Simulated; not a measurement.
# GaAs: restoring forces

GaAs is deformed so: atom 1 (Ga) moved by (0.200, 0.000, 0.000) Å. What stress and forces result, by LAPW, PAW and all-electron datasets made for the crystal?

Computed with an electronic-structure code (DFT PBE, scalar-relativistic, unless a step's input says otherwise).

**1. The structure to begin with**

Symmetry: F-43m, No. 216, cubic system. The conventional cell has a = 5.654 Å, b = 5.654 Å, c = 5.654 Å, α = 90.00°, β = 90.00°, γ = 90.00°. Around Ga (site symmetry -43m) lie 4 As at 2.45 Å. As (site symmetry -43m) has 4 Ga at 2.45 Å as nearest neighbours.

As a file:

```
Ga As
1.0
     0.00000    2.82685    2.82685
     2.82685    0.00000    2.82685
     2.82685    2.82685    0.00000
Ga As
1 1
Direct
  0.00000 0.00000 0.00000
  0.75000 0.75000 0.75000
```

Atoms are numbered in the order of the input: Ga1, As2.

**2. The deformed structure**

Space group F-43m before, Imm2 after.

**3. Full-potential LAPW**

File input.yaml:

```yaml
crystal:
  lattice:
    - [0.0, 2.82685, 2.82685]
    - [2.82685, 0.0, 2.82685]
    - [2.82685, 2.82685, 0.0]
  atoms:
    - { symbol: Ga, position: [-0.0353750641, 0.0353750641, 0.0353750641] }
    - { symbol: As, position: [0.75, 0.75, 0.75] }
kpoints:
  mp_grid: { grid: [10, 10, 10] }
scf:
  occupations: { method: fermi_dirac, width: 0.08 }
hamiltonian:
  xc: pbe
  pseudopotentials: { kind: all_electron, lapw: { basis_error: 0.001 } }
output:
  forces: true
  stress: true
  eigenvalues: true
```

Log (excerpt; [...] marks lines left out):

```text
LAPW: plane waves up to 9.644 Å⁻¹, error target 1.0e-3 eV per atom; small_component_spin mean_spin; Ga in spheres of 1.177 Å, 21 of its electrons in bands, Dirac shells []; As in spheres of 1.161 Å, 23 of its electrons in bands, Dirac shells []
[...]
Pseudopotentials: kind: all_electron
Pseudopotential: Ga, LAPW, valence charge 21, Koelling and Harmon's equation, gaussian nucleus
Pseudopotential: As, LAPW, valence charge 23, Koelling and Harmon's equation, gaussian nucleus
Functional definition: PBE
[...]
Crystal: 2 atoms, lattice volume = 45.179 Å³
Basis set: ecut = 354.35619730425213 eV, 701 PW (Γ), exchange–correlation at level 2
Bands: 27, of which v1, the nominal top of the filled ones, is band 22 counted from 1 (21 counted from 0)
Symmetry: 4 space group operations
Space group: Imm2 (ITA 44), of the structure as read, at distance tolerance 3.6e-5 Å
k-points: 171 of 1000 (time reversal used)
[...]
SCF iter   1: F=—  HF=-114424.440395 eV  |F-HF|=—  |Δ(HF+E_count)|=         —  Δρ=3.17e-2  dr2=6.22e-1  ethr=1.41e-3  ⟨swp⟩=2.0  Hψ=28519  notcnv=0
[...]
the basis was enlarged: its passes take 134.1 KiB over the memory plan, 1 of 1 planned eigensolver slots
[...]
SCF iter   7: F=-114424.268414 eV  HF=-114424.268414 eV  |F-HF|=1.67e-7  |Δ(HF+E_count)|=   5.04e-6  Δρ=1.45e-5  dr2=8.12e-8  ethr=5.94e-9  ⟨swp⟩=3.0  Hψ=13356  notcnv=0
[...]
SCF converged after 7 iterations
Free energy (F): -114424.268414 eV
[...]
E sigma→0 (E₀):  -114424.268080 eV
Entropy (-TS):   -0.000667 eV (-0.334 meV/atom)
Fermi energy:    9.884556 eV
[...]
--- Forces (eV/Å), atoms counted from 1 ---
  atom   1  Ga    -1.82949188    -0.00000000     0.00000000
  atom   2  As     1.82944356     0.00000000    -0.00000000
[...]
--- Stress (GPa, compression-positive) ---
        3.458744      -0.000000      -0.000000
       -0.000000       4.981685      -5.655871
       -0.000000      -5.655871       4.981685
  P = ⅓ Tr σ = 4.4740 GPa (44.740 kbar)
--- Band table (eV; the first three rows and the last of 171) ---
[...]
```

Wall time 1.7 min (1 thread, shared host).

Result: pressure 4.47 GPa; largest force 1.829 eV/Å.

**4. Frozen-core PAW**

Changes to input.yaml since step 3:

```diff
@@ -14,3 +14,3 @@
   xc: pbe
-  pseudopotentials: { kind: all_electron, lapw: { basis_error: 0.001 } }
+  pseudopotentials: { kind: paw }
 output:
@@ -19 +19,2 @@
   eigenvalues: true
+  efg: { contact_densities: true }
```

Log (excerpt; [...] marks lines left out):

```text
[...]
Pseudopotentials: kind: paw
Pseudopotential: Ga, paw, valence charge 13, recommended cutoff 420 eV (normal)
Pseudopotential: As, paw, valence charge 15, recommended cutoff 420 eV (normal)
Functional definition: PBE
[...]
Crystal: 2 atoms, lattice volume = 45.179 Å³
Basis set: ecut = 420 eV, 893 PW (Γ), exchange–correlation on 54×54×54 points (8 copies of the dense FFT grid, shifted against one another)
Bands: 18, of which v1, the nominal top of the filled ones, is band 14 counted from 1 (13 counted from 0)
Symmetry: 4 space group operations
Space group: Imm2 (ITA 44), of the structure as read, at distance tolerance 3.6e-5 Å
k-points: 171 of 1000 (time reversal used)
[...]
SCF iter   1: F=—  HF=-8639.652703 eV  |F-HF|=—  |Δ(HF+E_count)|=         —  Δρ=1.67e-3  dr2=2.02e-3  ethr=1.77e-3  ⟨swp⟩=5.5  Hψ=14843  notcnv=0
[...]
  atom   1  Ga    -1.83087237     0.00000000    -0.00000000
  atom   2  As     1.83088874    -0.00000000     0.00000000
[...]
--- Stress (GPa, compression-positive) ---
        3.457400       0.000000      -0.000000
        0.000000       4.984158      -5.667800
       -0.000000      -5.667800       4.984158
  P = ⅓ Tr σ = 4.4752 GPa (44.752 kbar)
--- PAW observables at the nuclei: V_zz in 10²¹ V/m², potentials from the cell's mean, atoms counted from 1 ---
  atom   1  Ga V_zz =    -5.774731   η = 0.6762   by run symmetry: allowed
            electrostatic potential = -4130.713049 V   contact ρ = 187419.844184 e/Å³
  atom   2  As V_zz =    -1.905062   η = 0.5957   by run symmetry: allowed
            electrostatic potential = -4514.549544 V   contact ρ = 235493.061891 e/Å³
--- Band table (eV; the first three rows and the last of 171) ---
  k-point 0: bands = ["-26.9779", "-26.9759", "-26.9509", "-26.9433", "-26.9380", "-6.7103", "-6.6975", "-6.6511", "-6.5948", "-6.5929", "-4.5476", "7.5071", "8.2566", "8.6665", "8.6998", "11.6531", "11.8466", "12.4222"]
[...]
```

It took 17 s on 1 thread, shared host.

Result: pressure 4.48 GPa; largest force 1.831 eV/Å; Vzz Ga1 -5.77 (η = 0.68), As2 -1.91 (η = 0.60) (10²¹ V/m²).

**5. Datasets made for this crystal**

Changes to input.yaml since step 4:

```diff
@@ -14,3 +14,3 @@
   xc: pbe
-  pseudopotentials: { kind: paw }
+  pseudopotentials: { kind: all_electron, datasets: crystal }
 output:
```

Log (excerpt; [...] marks lines left out):

```text
[...]
Pseudopotentials: kind: all_electron
Pseudopotential: Ga, paw, valence charge 13, recommended cutoff 240 eV (normal), Koelling and Harmon's equation, gaussian nucleus
Pseudopotential: As, paw, valence charge 15, recommended cutoff 240 eV (normal), Koelling and Harmon's equation, gaussian nucleus
Functional definition: PBE
[...]
Crystal: 2 atoms, lattice volume = 45.179 Å³
Basis set: ecut = 240 eV, 387 PW (Γ), exchange–correlation on 50×50×50 points (8 copies of the dense FFT grid, shifted against one another)
Bands: 13, of which v1, the nominal top of the filled ones, is band 9 counted from 1 (8 counted from 0)
Symmetry: 4 space group operations
Space group: Imm2 (ITA 44), of the structure as read, at distance tolerance 3.6e-5 Å
k-points: 171 of 1000 (time reversal used)
[...]
  atom   1  Ga    -1.83003780     0.00000000     0.00000000
  atom   2  As     1.83001983    -0.00000000     0.00000000
[...]
--- Stress (GPa, compression-positive) ---
        3.457002       0.000000      -0.000000
        0.000000       4.980614      -5.658505
       -0.000000      -5.658505       4.980614
  P = ⅓ Tr σ = 4.4727 GPa (44.727 kbar)
  It holds what live shells' own plane waves past their cutoff add
--- PAW observables at the nuclei: V_zz in 10²¹ V/m², potentials from the cell's mean, atoms counted from 1 ---
  atom   1  Ga V_zz =    -5.794960   η = 0.6766   by run symmetry: allowed
            electrostatic potential = -4130.676800 V   contact ρ = 187489.540881 e/Å³
  atom   2  As V_zz =    -1.897173   η = 0.5976   by run symmetry: allowed
            electrostatic potential = -4514.474446 V   contact ρ = 235564.382280 e/Å³
--- Band table (eV; the first three rows and the last of 171) ---
  k-point 0: bands = ["-5.5364", "-5.5236", "-5.4762", "-5.4206", "-5.4194", "-3.3768", "8.6764", "9.4258", "9.8358", "9.8745", "12.8235"]
[...]
```

Run time: 28 s. Hardware: 1 thread, shared host.

This run gives: pressure 4.47 GPa; largest force 1.830 eV/Å; Vzz Ga1 -5.79 (η = 0.68), As2 -1.90 (η = 0.60) (10²¹ V/m²).

**6. Stress and forces compared**

Stress (GPa, compression positive):

```tsv
method	xx	yy	zz	yz	xz	xy
LAPW	3.46	4.98	4.98	-5.66	0.00	0.00
PAW	3.46	4.98	4.98	-5.67	0.00	0.00
crystal datasets	3.46	4.98	4.98	-5.66	0.00	0.00
```

Forces (eV/Å):

```tsv
atom	LAPW x	LAPW y	LAPW z	PAW x	PAW y	PAW z	crystal datasets x	crystal datasets y	crystal datasets z
Ga1	-1.829	0.000	0.000	-1.831	0.000	0.000	-1.830	0.000	0.000
As2	1.829	0.000	0.000	1.831	0.000	0.000	1.830	0.000	0.000
```

| method | pressure (GPa) | largest force (eV/Å) | Vzz Ga1 (10²¹ V/m²) | Vzz As2 (10²¹ V/m²) | SCF cycles, all passes | time |
| --- | --- | --- | --- | --- | --- | --- |
| LAPW | 4.47 | 1.829 | – | – | 7 | 1.7 min |
| PAW | 4.48 | 1.831 | -5.77 | -1.91 | 8 | 17 s |
| crystal datasets | 4.47 | 1.830 | -5.79 | -1.90 | 8 | 28 s |

**7. Summary of results**

| quantity | value |
| --- | --- |
| pressure | LAPW 4.47, PAW 4.48, crystal datasets 4.47 GPa |
| largest shear or deviatoric stress (LAPW) | 5.66 GPa |
| force on Ga1 along the move | -1.829 eV/Å |

**Reading.** The force on Ga1 points against the move, a stiffness of 9.15 eV/Å² with all periodic images moving together. No run of the undeformed cell stands beside it, so the pressure holds what the given cell had before the change. PAW: stress within 0.01 GPa of LAPW, forces within 1 meV/Å. Crystal datasets: stress within 0.01 GPa of LAPW, forces within 1 meV/Å.
